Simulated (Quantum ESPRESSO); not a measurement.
A run of Quantum ESPRESSO 7.5 is set up as follows.

run.py

```python
import numpy as np
from ase.calculators.espresso import Espresso, EspressoProfile
import spglib
from ase import Atoms
from ase.io import read

atoms = read('NiPt.cif')
cell, pos, num = spglib.standardize_cell((atoms.cell[:], atoms.get_scaled_positions(), atoms.numbers), to_primitive=True, symprec=1e-4)
atoms = Atoms(numbers=num, cell=cell, scaled_positions=pos, pbc=True)
start = {'Pt': 0.0, 'Ni': 1.0}
atoms.set_initial_magnetic_moments([start[e] for e in atoms.get_chemical_symbols()])

input_data = {
    'control': {'calculation': 'scf', 'prefix': 'pwscf', 'outdir': './tmp', 'tprnfor': True, 'tstress': True, 'disk_io': 'low'},
    'system': {'ecutwfc': 45.0, 'ecutrho': 360.0, 'nbnd': 28, 'occupations': 'smearing', 'smearing': 'fd', 'degauss': 0.00367493, 'nspin': 2},
    'electrons': {'conv_thr': 4e-10, 'electron_maxstep': 120, 'mixing_beta': 0.3},
}
pseudopotentials = {'Pt': 'pt_pbesol_v1.4.uspp.F.UPF', 'Ni': 'ni_pbesol_v1.4.uspp.F.UPF'}
profile = EspressoProfile(command='mpirun -n 2 pw.x -nk 2', pseudo_dir='pseudo')
dft = Espresso(profile=profile, input_data=input_data, pseudopotentials=pseudopotentials, kpts=(7, 7, 6), koffset=(0, 0, 0))
from ase.calculators.mixing import SumCalculator
from dftd4.ase import DFTD4
d4 = DFTD4(method='pbesol')
atoms.calc = SumCalculator([dft, d4])

from ase.optimize import LBFGS
from ase.filters import FrechetCellFilter
done = LBFGS(FrechetCellFilter(atoms), trajectory='opt.traj').run(fmax=0.02, steps=30)
print('converged', done)
print('cell (A)', np.round(atoms.cell.cellpar(), 5))
print(f'energy {atoms.get_potential_energy():.8f} eV')
print('forces (eV/A)')
print(np.round(atoms.get_forces(), 6))
print('stress (eV/A^3, Voigt)')
print(np.round(atoms.get_stress(), 8))
print(f'Fermi level {dft.get_fermi_level():.4f} eV')
print(f'D4 part {d4.get_potential_energy(atoms):.8f} eV')
atoms.write('final.traj')
```

The input NiPt.cif:

```cif
data_NiPt
_cell_length_a 2.70993979
_cell_length_b 2.70993979
_cell_length_c 3.57832000
_cell_angle_alpha 90.00000000
_cell_angle_beta 90.00000000
_cell_angle_gamma 90.00000000
_space_group_name_H-M_alt 'P4/mmm'
_space_group_name_Hall '-P 4 2'
_space_group_IT_number 123
loop_
_space_group_symop_operation_xyz
'x,y,z'
'-x,-y,-z'
'-y,x,z'
'y,-x,-z'
'-x,-y,z'
'x,y,-z'
'y,-x,z'
'-y,x,-z'
'x,-y,-z'
'-x,y,z'
'-y,-x,-z'
'y,x,z'
'-x,y,-z'
'x,-y,z'
'y,x,-z'
'-y,-x,z'
loop_
_atom_site_label
_atom_site_type_symbol
_atom_site_symmetry_multiplicity
_atom_site_Wyckoff_symbol
_atom_site_fract_x
_atom_site_fract_y
_atom_site_fract_z
_atom_site_occupancy
Pt1 Pt 1 a 0.0000000000 0.0000000000 0.0000000000 1
Ni1 Ni 1 d 0.5000000000 0.5000000000 0.5000000000 1
```

Potentials or basis: GBRV 1.5 PBEsol.

The run is started by

```bash
$ OMP_NUM_THREADS=1 python run.py
```

(1) What does it give for the relaxed cell?

(2) What does it give for the band gap on the k mesh?

(3) Estimate the net moment.

(4) Predict the relaxed volume.

Answers

(1) a = 2.656 Å, b = 2.656 Å, c = 3.582 Å, α = 90.00°, β = 90.00°, γ = 90.00°.

(2) none (metal or under the smearing width).

(3) 1.03 μB per cell.

(4) 12.63 Å³/atom.

Caveat: the k mesh is coarse; pairwise dispersion overbinds metals, which lowers pressure and volume.

Timing: the PBEsol+D4 cell relaxation behind this (2 atoms in its input) took 3.2 min (wall time) on 2 MPI ranks of Arm Neoverse V2. The host was shared with other jobs.
